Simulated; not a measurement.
Space group Pn-3m:1 (No. 224). a = 5.709 Å, b = 5.709 Å, c = 5.709 Å, α = 90.00°, β = 90.00°, γ = 90.00°
```json
{"atom": "Zn", "site": "6d", "symmetry": "-42.m", "x": "0.0000", "y": "0.5000", "z": "0.5000"}
{"atom": "P", "site": "4b", "symmetry": ".-3m", "x": "0.2500", "y": "0.2500", "z": "0.2500"}
```

Equation of state of this Zn₃P₂ structure (not necessarily the ground state), with shape and atoms relaxed at each volume where symmetry leaves them free. It has no gap at any of these volumes. Computed with DFT PBE, scalar-relativistic, plane waves, PAW.

Settings: cutoff 420 eV, Γ-centred mesh 6×6×6 on the computed 10-atom cell, Gaussian smearing of 0.10 eV; no spin polarisation.

```
V (Å³/atom) E − E(largest V) (meV/atom) P (GPa)
     16.378                        40.91    12.15
     16.936                         5.49     8.28
     17.494                       -17.51     5.03
     18.053                       -30.12     2.30
     18.611                       -34.01     0.01
     19.169                       -30.59    -1.92
     19.728                       -20.93    -3.56
     20.472                         0.00    -5.34
```

Problem. Fit a third-order Birch–Murnaghan equation to E(V).

Solution. V0 = 18.61 Å³/atom, B0 = 70 GPa, B0' = 4.7.

Wall-clock times with 10 atoms in the input, where recorded: PBE single point (7 runs), 6.2 to 9.3 s each on 2 threads of Arm Neoverse V2; PBE cell relaxation, 36 s on 2 threads of Arm Neoverse V1. This isn't a like-for-like benchmark. The hosts were shared with other jobs. The program was a development build.
